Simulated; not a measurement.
**NbAl3: the effect of functional**

NbAl3:

```
Nb Al
1.0
    -1.90412    1.90412    4.26364
     1.90412   -1.90412    4.26364
     1.90412    1.90412   -4.26364
Nb Al
1 3
Direct
  0.00000 0.00000 0.00000
  0.25000 0.75000 0.50000
  0.75000 0.25000 0.50000
  0.50000 0.50000 0.00000
```

The cell comes from a database or a generator and needn't be the stable form of this composition.

The cell isn't the ideal one: volume scaled by 0.98.

Alike in all runs:

| Quantity | Value |
| --- | --- |
| Program | unnamed code |
| Task | single point |
| Potentials or basis | all-electron LAPW, scalar-relativistic |
| Cutoff | 193 eV (chosen from the basis error) |
| Basis error allowed | 0.002 eV/atom |
| k mesh | 10 × 10 × 10 |
| Occupations | fermi-dirac, width 0.05 eV |
| Spin | no spin polarisation |

Task: One run gave: pressure -1.4 GPa. Which functional did it use?
A. LDA
B. r2SCAN
C. PBEsol

Result: A.

| functional | pressure (GPa) |
| --- | --- |
| LDA | -1.4 |
| PBEsol | 1.7 |
| r2SCAN | 2.8 |

Wall times with 4 atoms in the input: PBEsol single point, 19 s; LDA single point, 19 s; r2SCAN single point, 22 s. They ran on 2 threads of Arm Neoverse V2. The times give a sense of scale, and aren't a controlled comparison. The hosts were shared, so the times are rough. The program was a development build.
